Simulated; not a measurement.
## InP: C on a P site

Level of theory: DFT PBE, scalar-relativistic, plane waves, PAW. Run with 420 eV cutoff, 2×2×2 k-mesh, Gaussian smearing of 0.02 eV, collinear spin in charge 0 alone.

Host crystal, relaxed:

```cif
data_structure
_symmetry_space_group_name_H-M 'P 1'
_symmetry_Int_Tables_number 1
_cell_length_a 4.2142
_cell_length_b 4.2142
_cell_length_c 4.2142
_cell_angle_alpha 60.000
_cell_angle_beta 60.000
_cell_angle_gamma 60.000
_cell_volume 52.92
loop_
_atom_site_label
_atom_site_type_symbol
_atom_site_fract_x
_atom_site_fract_y
_atom_site_fract_z
_atom_site_occupancy
In1 In 0.00000 0.00000 0.00000 1
P1 P 0.75000 0.75000 0.75000 1
```

Supercell of 54 atoms, rows in host cell vectors: -3 0 3; 0 -3 3; 0 0 3. Atoms relax at the host's cell from a start displaced at random by 0.06 Å near the defect, so other minima may exist. The cell is small, so energies carry finite-size errors of tenths of an eV. The host's Kohn–Sham gap is 0.44 eV. Atoms are taken from and returned to the elements' standard states. Charged cells are corrected for image charges with the computed static dielectric tensor (mean 15.1) and aligned with the host's potential at far atoms (alignment terms reach 0.07 eV). No band-filling term is added, and the Fermi level counts from the host's valence band top.

Starting moments were lost in some runs.

Defect: C on a P site at (0.750, 0.750, 0.750) of the host cell.

(1) What is the formation energy of the neutral defect?

(2) Does the neutral defect carry a moment, and how do its surroundings relax?

(3) Charges 0, -1 were computed. Which is stable where in the gap?

## Answers

(1) 3.52 eV.

(2) It adds no moment. The nearest neighbours before are 4 In at 2.58 Å; after relaxation the atoms near the site are 1 In at 2.26 Å, 3 In at 2.27 Å; the largest move is 0.32 Å.

(3) Among the charges computed the stable one is 0 at the valence band top, changing to -1 at 0.09 eV. In charge 0 the cell has partly filled bands: a level of the defect may be part filled, the carrier may sit in the host's bands, or levels may cross between the k points, so transitions that involve it are doubtful. Levels between neighbouring charges: (0/-1) 0.09 eV.

Cost: 3 runs of about 78 core-minutes in all, on Intel Xeon Platinum 8488C (Sapphire Rapids) (shared hosts).